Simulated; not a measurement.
# Tl3PbBr5: gradients and densities at the nuclei, part 3 of 4

Wanted: quadrupolar parameters for every site of Tl3PbBr5, with a sense of how robust they are. The cell is a COD entry. Planned: a single point, then a relaxation, then a check of dr2_threshold, then r2SCAN.

DFT, PBE, plane-wave PAW, default files, scalar-relativistic, as far as a step names no other. Earlier steps stand in the parts before.

### Step 4. Trying other settings (scf.convergence.dr2_threshold = 1e-05)

The input, input.yaml:

```yaml
crystal:
  lattice:
    - [8.903, 0.0, 0.0]
    - [0.0, 8.903, 0.0]
    - [0.0, 0.0, 15.486]
  atoms:
    - { symbol: Tl, position: [0.127, 0.317, 0.875] }
    - { symbol: Tl, position: [0.683, 0.127, 0.125] }
    - { symbol: Tl, position: [0.873, 0.683, 0.375] }
    - { symbol: Tl, position: [0.317, 0.873, 0.625] }
    - { symbol: Tl, position: [0.989, 0.807, 0.801] }
    - { symbol: Tl, position: [0.193, 0.989, 0.051] }
    - { symbol: Tl, position: [0.011, 0.193, 0.301] }
    - { symbol: Tl, position: [0.807, 0.011, 0.551] }
    - { symbol: Tl, position: [0.623, 0.181, 0.816] }
    - { symbol: Tl, position: [0.819, 0.623, 0.066] }
    - { symbol: Tl, position: [0.377, 0.819, 0.316] }
    - { symbol: Tl, position: [0.181, 0.377, 0.566] }
    - { symbol: Pb, position: [0.494, 0.694, 0.898] }
    - { symbol: Pb, position: [0.306, 0.494, 0.148] }
    - { symbol: Pb, position: [0.506, 0.306, 0.398] }
    - { symbol: Pb, position: [0.694, 0.506, 0.648] }
    - { symbol: Br, position: [0.337, 0.161, 0.219] }
    - { symbol: Br, position: [0.839, 0.337, 0.469] }
    - { symbol: Br, position: [0.663, 0.839, 0.719] }
    - { symbol: Br, position: [0.161, 0.663, 0.969] }
    - { symbol: Br, position: [0.493, 0.813, 0.113] }
    - { symbol: Br, position: [0.187, 0.493, 0.363] }
    - { symbol: Br, position: [0.507, 0.187, 0.613] }
    - { symbol: Br, position: [0.813, 0.507, 0.863] }
    - { symbol: Br, position: [0.513, 0.651, 0.501] }
    - { symbol: Br, position: [0.349, 0.513, 0.751] }
    - { symbol: Br, position: [0.487, 0.349, 0.001] }
    - { symbol: Br, position: [0.651, 0.487, 0.251] }
    - { symbol: Br, position: [0.028, 0.848, 0.207] }
    - { symbol: Br, position: [0.152, 0.028, 0.457] }
    - { symbol: Br, position: [0.972, 0.152, 0.707] }
    - { symbol: Br, position: [0.848, 0.972, 0.957] }
    - { symbol: Br, position: [0.688, 0.006, 0.357] }
    - { symbol: Br, position: [0.994, 0.688, 0.607] }
    - { symbol: Br, position: [0.312, 0.994, 0.857] }
    - { symbol: Br, position: [0.006, 0.312, 0.107] }
kpoints:
  mp_grid: { grid: [3, 3, 2] }
scf:
  occupations: { method: fermi_dirac, width: 0.02 }
  convergence: { dr2_threshold: 1.0e-05 }
hamiltonian:
  xc: pbe
  pseudopotentials: { kind: paw }
output:
  forces: true
  stress: true
  populations: true
  efg: { quadrupole_moments_barn: { Br: 0.2579 }, contact_densities: true }
```

The run is started by

```console
dft run input.yaml --threads 4 --pin off --max-ram 8192MiB --backend cpu --events-out ev --progress --plain --runs-dir out
```

What it wrote:

```text
Warning: scf.convergence.dr2_threshold = 1e-5 eV is looser than this run's default, which is 1e-7 eV or tighter. The error in the forces grows as the threshold's square root, so leave the key out unless less accurate forces are enough
Warning: output.stress: scf.convergence.dr2_threshold = 1e-5 eV is looser than the 3.6e-9 eV advised for a printed stress (1e-10 eV for each atom of the cell: 36). What an SCF threshold leaves in a stress goes as its square root, and in the free energy as the threshold itself, and one threshold admits the most on a small cell: of the crystals measured, under no hybrid functional and no lock of the moments, on runs that ended without the residual-converged pass, on stresses that held no estimate of that error, the worst erred by over 100 MPa in a component at 1e-7 eV an atom and by under 5 at 1e-10. Set scf.convergence.dr2_threshold to 3.6e-9 eV or tighter. The threshold is an SCF's pass mark: one that does not reach it within its budget of iterations ends unconverged, or closes short of it on a stop that the run arms, and scf.convergence.dr2_threshold's page says what that costs each kind of run
Warning: RAYON_NUM_THREADS=4 ignored (pool sized by the plan → 4); use --threads N
Tl, Pb: output.efg is read without spin–orbit coupling, which moves field gradients at and beside such atoms by some per cent and up to a factor of two; PAW files take it under magnetization.noncollinear and magnetization.spin_orbit
Engine: dft, aarch64-unknown-linux-gnu
Pseudopotentials: kind: paw
Pseudopotential: Tl, paw, valence charge 13, recommended cutoff 420 eV (normal), Tl.paw
Pseudopotential: Pb, paw, valence charge 14, recommended cutoff 420 eV (normal), Pb.paw
Pseudopotential: Br, paw, valence charge 7, recommended cutoff 420 eV (normal), Br.paw
Functional definition: PBE
  parameter kappa = 0.804
  parameter beta = 0.06672455060314922
  exchange = pbe_x(kappa = kappa, mu = beta*pi^2/3)
  correlation = pbe_c(beta = beta)
Crystal: 36 atoms, lattice volume = 1227.473 Å³
Basis set: ecut = 420 eV, 24027 PW (Γ), exchange–correlation on 120×120×216 points (8 copies of the dense FFT grid, shifted against one another)
Bands: 212, of which v1, the nominal top of the filled ones, is band 176 counted from 1 (175 counted from 0)
Symmetry: 4 space group operations
Space group: P41 (ITA 76), of the structure as read, at distance tolerance 1.1e-4 Å
k-points: 6 of 18
Non-local potential: Tl, projectors of the file, l = 0: 2, l = 1: 2, l = 2: 2, l = 3: 1
Non-local potential: Pb, projectors of the file, l = 0: 2, l = 1: 2, l = 2: 2, l = 3: 2
Non-local potential: Br, projectors of the file, l = 0: 2, l = 1: 2, l = 2: 2
PAW form: soft (Blöchl's): semilocal exchange-correlation on the pseudo side does not see the compensation charge
PAW one-centre angular grid: Tl, 590 points (default); XC on 64 Gauss nodes
PAW one-centre angular grid: Pb, 590 points (default); XC on 64 Gauss nodes
PAW one-centre angular grid: Br, 110 points (default); XC on 64 Gauss nodes
Initial density: superposition of atomic densities (neutral atoms: chi_scale 0, normalization atom), corrected by the library's trained network
Initial wavefunctions: pseudopotential atomic-orbital guess
Functional: x = pbe(κ = 0.804, μ = 0.2195149727645171), c = pbe(β = 0.06672455060314922)
SCF iter   1: F=—  HF=-240649.647362 eV  |F-HF|=—  |Δ(HF+E_count)|=         —  Δρ=8.45e-4  dr2=1.90e-2  ethr=1.77e-3  ⟨swp⟩=6.8  Hψ=5614  notcnv=0
preconditioner: auto → Resta (q_TF=auto, 2.216 Å⁻¹)  ε∞=3.9  [insulator: Δε(μ)=2.304 eV  Ē_g=11.751 eV  σ=0.020 eV  W_gap=1.00  n_scr=214 (ndim 8)  ℏωp=19.9 eV  f_vac=0.022  D(μ)=0.00/eV (n_scr^D=0)  ε∞_Penn≈3.9]
SCF iter   2: F=—  HF=-240649.646892 eV  |F-HF|=—  |Δ(HF+E_count)|=   4.70e-4  Δρ=4.02e-4  dr2=3.21e-3  ethr=5.41e-6  ⟨swp⟩=2.0  Hψ=2553  notcnv=0  defer=146
SCF iter   3: F=—  HF=-240649.647876 eV  |F-HF|=—  |Δ(HF+E_count)|=   9.84e-4  Δρ=1.39e-4  dr2=3.29e-4  ethr=9.13e-7  ⟨swp⟩=2.0  Hψ=1554  notcnv=0  defer=146
SCF iter   4: F=—  HF=-240649.648047 eV  |F-HF|=—  |Δ(HF+E_count)|=   1.71e-4  Δρ=3.07e-5  dr2=1.96e-5  ethr=9.36e-8  ⟨swp⟩=2.7  Hψ=2114  notcnv=0  defer=146
iter 5 did not close the SCF: its close was put off for the readings that it lacked (scf_convergence_deferred on its scf_iter line)
SCF iter   5: F=-240649.648058 eV  HF=-240649.648056 eV  |F-HF|=2.00e-6  |Δ(HF+E_count)|=   9.22e-6  Δρ=1.10e-5  dr2=1.95e-6  ethr=5.56e-9  ⟨swp⟩=2.0  Hψ=1674  notcnv=0  defer=146
SCF iter   6: F=-240649.648059 eV  HF=-240649.648059 eV  |F-HF|=1.13e-7  |Δ(HF+E_count)|=   2.33e-6  Δρ=2.96e-6  dr2=2.04e-7  ethr=5.53e-10  ⟨swp⟩=8.3  Hψ=5862  notcnv=0
SCF 1 converged in 6 iterations: F = -240649.648059 eV  dr2 = 2.04e-7
SCF converged after 6 iterations
Free energy (F): -240649.648059 eV
Harris-Foulkes:  -240649.648059 eV  (|F-HF|=1.13e-7)
Internal energy: -240649.648059 eV  (E = F + TS)
E sigma→0 (E₀):  -240649.648059 eV
Fermi energy:    5.348606 eV
--- Per-component energies (eV) ---
  E_band       = -1253.348599
  E_kinetic    = 7774.440784
  E_local      = -22854.821899  (includes V_loc(G=0)·N_el)
  E_nonlocal   = 6618.814611
  E_hartree    = 8142.982089
  E_xc         = -8939.730960
  E_vxc        = -4297.431659  (∫ρ·V_xc dr)
  E_paw        = -208486.725660  (= ΣΔE_a)
  E_vpaw       = -4780.304803  (= ΣTr[D̂ρ^β])
  E_aug_tail   = 0.000584  (compensation charges beyond the density's cutoff)
  E_ewald      = -22904.607608
  E_smearing   = -0.000000  (= −TS)
  E_closure    = -0.000000  (closes the sum)
  Σ components = -240649.648059   (vs F -240649.648059, Δ=0.00e0)
--- Forces (eV/Å), atoms counted from 1 ---
  atom   1  Tl    -0.09811612    -0.11884389     0.06897996
  atom   2  Tl     0.11884389    -0.09811612     0.06897996
  atom   3  Tl     0.09811612     0.11884389     0.06897996
  atom   4  Tl    -0.11884389     0.09811612     0.06897996
  atom   5  Tl     0.22182003     0.17378509     0.02449838
  atom   6  Tl    -0.17378509     0.22182003     0.02449838
  atom   7  Tl    -0.22182003    -0.17378509     0.02449838
  atom   8  Tl     0.17378509    -0.22182003     0.02449838
  atom   9  Tl     0.13364684    -0.17541054     0.12646105
  atom  10  Tl     0.17541054     0.13364684     0.12646105
  atom  11  Tl    -0.13364684     0.17541054     0.12646105
  atom  12  Tl    -0.17541054    -0.13364684     0.12646105
  atom  13  Pb    -0.41127757     0.09992664    -0.27675953
  atom  14  Pb    -0.09992664    -0.41127757    -0.27675953
  atom  15  Pb     0.41127757    -0.09992664    -0.27675953
  atom  16  Pb     0.09992664     0.41127757    -0.27675953
  atom  17  Br     0.48223582     0.53903577     0.34612891
  atom  18  Br    -0.53903577     0.48223582     0.34612891
  atom  19  Br    -0.48223582    -0.53903577     0.34612891
  atom  20  Br     0.53903577    -0.48223582     0.34612891
  atom  21  Br     0.03878343    -0.45816582    -0.30618575
  atom  22  Br     0.45816582     0.03878343    -0.30618575
  atom  23  Br    -0.03878343     0.45816582    -0.30618575
  atom  24  Br    -0.45816582    -0.03878343    -0.30618575
  atom  25  Br     0.28108766    -0.49144830     0.21649450
  atom  26  Br     0.49144830     0.28108766     0.21649450
  atom  27  Br    -0.28108766     0.49144830     0.21649450
  atom  28  Br    -0.49144830    -0.28108766     0.21649450
  atom  29  Br    -0.10334915    -0.41889129     0.10239708
  atom  30  Br     0.41889129    -0.10334915     0.10239708
  atom  31  Br     0.10334915     0.41889129     0.10239708
  atom  32  Br    -0.41889129     0.10334915     0.10239708
  atom  33  Br    -0.54358661     0.27747035    -0.30201153
  atom  34  Br    -0.27747035    -0.54358661    -0.30201153
  atom  35  Br     0.54358661    -0.27747035    -0.30201153
  atom  36  Br     0.27747035     0.54358661    -0.30201153
  max |Σ_I F_I| component: 1.23e-5 eV/Å
--- Stress (GPa, compression-positive) ---
        0.027398       0.000000      -0.000000
       -0.000000       0.027398      -0.000000
       -0.000000      -0.000000       0.506854
  P = ⅓ Tr σ = 0.1872 GPa (1.872 kbar)
--- PAW observables at the nuclei: V_zz in 10²¹ V/m², potentials from the cell's mean, atoms counted from 1 ---
  atom   1  Tl V_zz =    +5.279797   η = 0.9689   by run symmetry: allowed
            electrostatic potential = -17128.970305 V   contact ρ = 15284047.926135 e/Å³
  atom   2  Tl V_zz =    +5.279797   η = 0.9689   by run symmetry: allowed
            electrostatic potential = -17128.970305 V   contact ρ = 15284047.926135 e/Å³
  atom   3  Tl V_zz =    +5.279797   η = 0.9689   by run symmetry: allowed
            electrostatic potential = -17128.970305 V   contact ρ = 15284047.926135 e/Å³
  atom   4  Tl V_zz =    +5.279797   η = 0.9689   by run symmetry: allowed
            electrostatic potential = -17128.970305 V   contact ρ = 15284047.926135 e/Å³
  atom   5  Tl V_zz =    -7.618913   η = 0.3007   by run symmetry: allowed
            electrostatic potential = -17129.510961 V   contact ρ = 15284051.719684 e/Å³
  atom   6  Tl V_zz =    -7.618913   η = 0.3007   by run symmetry: allowed
            electrostatic potential = -17129.510961 V   contact ρ = 15284051.719684 e/Å³
  atom   7  Tl V_zz =    -7.618913   η = 0.3007   by run symmetry: allowed
            electrostatic potential = -17129.510961 V   contact ρ = 15284051.719684 e/Å³
  atom   8  Tl V_zz =    -7.618913   η = 0.3007   by run symmetry: allowed
            electrostatic potential = -17129.510961 V   contact ρ = 15284051.719684 e/Å³
  atom   9  Tl V_zz =    +4.873569   η = 0.9857   by run symmetry: allowed
            electrostatic potential = -17128.900258 V   contact ρ = 15284044.907786 e/Å³
  atom  10  Tl V_zz =    +4.873569   η = 0.9857   by run symmetry: allowed
            electrostatic potential = -17128.900258 V   contact ρ = 15284044.907786 e/Å³
  atom  11  Tl V_zz =    +4.873569   η = 0.9857   by run symmetry: allowed
            electrostatic potential = -17128.900258 V   contact ρ = 15284044.907786 e/Å³
  atom  12  Tl V_zz =    +4.873569   η = 0.9857   by run symmetry: allowed
            electrostatic potential = -17128.900258 V   contact ρ = 15284044.907786 e/Å³
  atom  13  Pb V_zz =    +6.072279   η = 0.7335   by run symmetry: allowed
            electrostatic potential = -17473.648687 V   contact ρ = 16532762.529708 e/Å³
  atom  14  Pb V_zz =    +6.072279   η = 0.7335   by run symmetry: allowed
            electrostatic potential = -17473.648687 V   contact ρ = 16532762.529708 e/Å³
  atom  15  Pb V_zz =    +6.072279   η = 0.7335   by run symmetry: allowed
            electrostatic potential = -17473.648687 V   contact ρ = 16532762.529708 e/Å³
  atom  16  Pb V_zz =    +6.072279   η = 0.7335   by run symmetry: allowed
            electrostatic potential = -17473.648687 V   contact ρ = 16532762.529708 e/Å³
  atom  17  Br V_zz =    -8.432707   η = 0.9240   by run symmetry: allowed   C_q = -52.5863 MHz
            electrostatic potential = -4908.095490 V   contact ρ = 293245.141947 e/Å³
  atom  18  Br V_zz =    -8.432707   η = 0.9240   by run symmetry: allowed   C_q = -52.5863 MHz
            electrostatic potential = -4908.095490 V   contact ρ = 293245.141947 e/Å³
  atom  19  Br V_zz =    -8.432707   η = 0.9240   by run symmetry: allowed   C_q = -52.5863 MHz
            electrostatic potential = -4908.095490 V   contact ρ = 293245.141947 e/Å³
  atom  20  Br V_zz =    -8.432707   η = 0.9240   by run symmetry: allowed   C_q = -52.5863 MHz
            electrostatic potential = -4908.095490 V   contact ρ = 293245.141947 e/Å³
  atom  21  Br V_zz =    -8.330777   η = 0.2887   by run symmetry: allowed   C_q = -51.9507 MHz
            electrostatic potential = -4908.118170 V   contact ρ = 293244.531595 e/Å³
  atom  22  Br V_zz =    -8.330777   η = 0.2887   by run symmetry: allowed   C_q = -51.9507 MHz
            electrostatic potential = -4908.118170 V   contact ρ = 293244.531595 e/Å³
  atom  23  Br V_zz =    -8.330777   η = 0.2887   by run symmetry: allowed   C_q = -51.9507 MHz
            electrostatic potential = -4908.118170 V   contact ρ = 293244.531595 e/Å³
  atom  24  Br V_zz =    -8.330777   η = 0.2887   by run symmetry: allowed   C_q = -51.9507 MHz
            electrostatic potential = -4908.118170 V   contact ρ = 293244.531595 e/Å³
  atom  25  Br V_zz =   +13.136500   η = 0.9158   by run symmetry: allowed   C_q = +81.9191 MHz
            electrostatic potential = -4907.905515 V   contact ρ = 293244.358190 e/Å³
  atom  26  Br V_zz =   +13.136500   η = 0.9158   by run symmetry: allowed   C_q = +81.9191 MHz
            electrostatic potential = -4907.905515 V   contact ρ = 293244.358190 e/Å³
  atom  27  Br V_zz =   +13.136500   η = 0.9158   by run symmetry: allowed   C_q = +81.9191 MHz
            electrostatic potential = -4907.905515 V   contact ρ = 293244.358190 e/Å³
  atom  28  Br V_zz =   +13.136500   η = 0.9158   by run symmetry: allowed   C_q = +81.9191 MHz
            electrostatic potential = -4907.905515 V   contact ρ = 293244.358190 e/Å³
  atom  29  Br V_zz =    +3.287234   η = 0.8670   by run symmetry: allowed   C_q = +20.4992 MHz
            electrostatic potential = -4908.650755 V   contact ρ = 293243.278962 e/Å³
  atom  30  Br V_zz =    +3.287234   η = 0.8670   by run symmetry: allowed   C_q = +20.4992 MHz
            electrostatic potential = -4908.650755 V   contact ρ = 293243.278962 e/Å³
  atom  31  Br V_zz =    +3.287234   η = 0.8670   by run symmetry: allowed   C_q = +20.4992 MHz
            electrostatic potential = -4908.650755 V   contact ρ = 293243.278962 e/Å³
  atom  32  Br V_zz =    +3.287234   η = 0.8670   by run symmetry: allowed   C_q = +20.4992 MHz
            electrostatic potential = -4908.650755 V   contact ρ = 293243.278962 e/Å³
  atom  33  Br V_zz =   +12.975622   η = 0.1742   by run symmetry: allowed   C_q = +80.9159 MHz
            electrostatic potential = -4908.305893 V   contact ρ = 293244.726747 e/Å³
  atom  34  Br V_zz =   +12.975622   η = 0.1742   by run symmetry: allowed   C_q = +80.9159 MHz
            electrostatic potential = -4908.305893 V   contact ρ = 293244.726747 e/Å³
  atom  35  Br V_zz =   +12.975622   η = 0.1742   by run symmetry: allowed   C_q = +80.9159 MHz
            electrostatic potential = -4908.305893 V   contact ρ = 293244.726747 e/Å³
  atom  36  Br V_zz =   +12.975622   η = 0.1742   by run symmetry: allowed   C_q = +80.9159 MHz
            electrostatic potential = -4908.305893 V   contact ρ = 293244.726747 e/Å³
--- Band table (eV; the first three rows and the last of 6) ---
[... 4 lines left out ...]
--- Löwdin populations: 36 sites ---
  site symbol       q [e]
     0     Tl     12.7883
     1     Tl     12.7883
     2     Tl     12.7883
     3     Tl     12.7883
     4     Tl     12.9186
     5     Tl     12.9186
     6     Tl     12.9186
     7     Tl     12.9186
     8     Tl     12.8199
     9     Tl     12.8199
    10     Tl     12.8199
    11     Tl     12.8199
    12     Pb     13.2960
    13     Pb     13.2960
    14     Pb     13.2960
    15     Pb     13.2960
    16     Br      7.1784
    17     Br      7.1784
    18     Br      7.1784
    19     Br      7.1784
    20     Br      7.2076
    21     Br      7.2076
    22     Br      7.2076
    23     Br      7.2076
    24     Br      7.2263
    25     Br      7.2263
    26     Br      7.2263
    27     Br      7.2263
    28     Br      7.2343
    29     Br      7.2343
    30     Br      7.2343
    31     Br      7.2343
    32     Br      7.1875
    33     Br      7.1875
    34     Br      7.1875
    35     Br      7.1875
  spilling = 0.001627 (of n_electrons = 352.000000)
```

It took 67 s on 4 threads of Arm Neoverse V2, shared host; peak memory 4.9 GiB.

The run ends with gap on the mesh 2.28 eV, largest force 0.802 eV/Å, pressure 0.2 GPa.

What changed since step 2 (V_zz in 10²¹ V/m²):

```
site          atoms  V_zz, PBE  V_zz, dr2_threshold 1e-05  η, PBE  η, dr2_threshold 1e-05
 Tl1     1, 2, 3, …       5.28                       5.28    0.97                    0.97
 Tl5     5, 6, 7, …      -7.62                      -7.62    0.30                    0.30
 Tl9   9, 10, 11, …       4.87                       4.87    0.99                    0.99
  Pb  13, 14, 15, …       6.07                       6.07    0.73                    0.73
Br17  17, 18, 19, …      -8.43                      -8.43    0.92                    0.92
Br21  21, 22, 23, …      -8.33                      -8.33    0.29                    0.29
Br25  25, 26, 27, …      13.14                      13.14    0.92                    0.92
Br29  29, 30, 31, …       3.29                       3.29    0.87                    0.87
Br33  33, 34, 35, …      12.98                      12.98    0.17                    0.17
```

The sizes of the gradients above 0.15 moved by less than 0.1 % at any site. The free energy stayed within 0.1 meV/atom. These settings are under the usual standard, though here the error is small.

[end of part 3 of 4]
